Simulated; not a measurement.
A (001) slab of KAgSe (P4/nmm (No. 129)), 10 planes, outer planes K (top) and K (bottom), with 12 atoms (K4Ag4Se4) in a surface cell of A = 20.835 Å², as cut from the bulk:

```xyz
12
Lattice="4.5646 0.0000 0.0000 0.0000 4.5646 0.0000 0.0000 0.0000 27.9682" Properties=species:S:1:pos:R:3 pbc="T T T"
K     0.0000    2.2823    7.5000
Se    2.2823    0.0000    8.4450
Ag    0.0000    0.0000   10.1097
Ag    2.2823    2.2823   10.1097
Se    0.0000    2.2823   11.7743
K     2.2823    0.0000   12.7193
K     0.0000    2.2823   15.2489
Se    2.2823    0.0000   16.1939
Ag    0.0000    0.0000   17.8585
Ag    2.2823    2.2823   17.8585
Se    0.0000    2.2823   19.5232
K     2.2823    0.0000   20.4682
```

Method: DFT PBE, scalar-relativistic, plane waves, PAW. Settings: cutoff 420 eV, Γ-centred mesh 8×8×1 on the computed 12-atom cell, Gaussian smearing of 0.05 eV; no spin polarisation.

Against the same 12 atoms in the bulk, the slab as cut lies 0.323 eV higher and the relaxed slab 0.320 eV higher.

Problem. Work out the surface energy before and after relaxation.

Solution. The slab has two faces, so γ = (E_slab − N·E_bulk)/(2A), the mean of both. As cut: 0.323/(2 × 20.835) = 0.0078 eV/Å², and 1 eV/Å² = 16.02 J/m², so γ = 0.12 J/m². Relaxed: 0.320/(2 × 20.835) = 0.0077 eV/Å² = 0.12 J/m². Relaxation recovers 0.9 % of the cost of cutting.

Problem. What is the ideal work of this cut, per area?

Solution. Griffith's ideal work is 2γ: 0.25 J/m², whether the new faces relax or not. Other cuts parallel to this plane can cost less. One thickness was run, 10 planes, so γ can still shift with it.

Wall-clock times, where recorded: PBE single point (2 runs, 6 to 12 atoms), 28 to 64 s each; PBE cell relaxation (6 atoms), 76 s; PBE relaxation (12 atoms), 2.7 min. They ran on one thread (processor not recorded). Launch command: `dft run input.yaml --threads 1 --pin off --max-ram 3072MiB --backend cpu --events-out ev --progress --plain --runs-dir out`. The times give a sense of scale, and aren't a controlled comparison. The program was a development build.
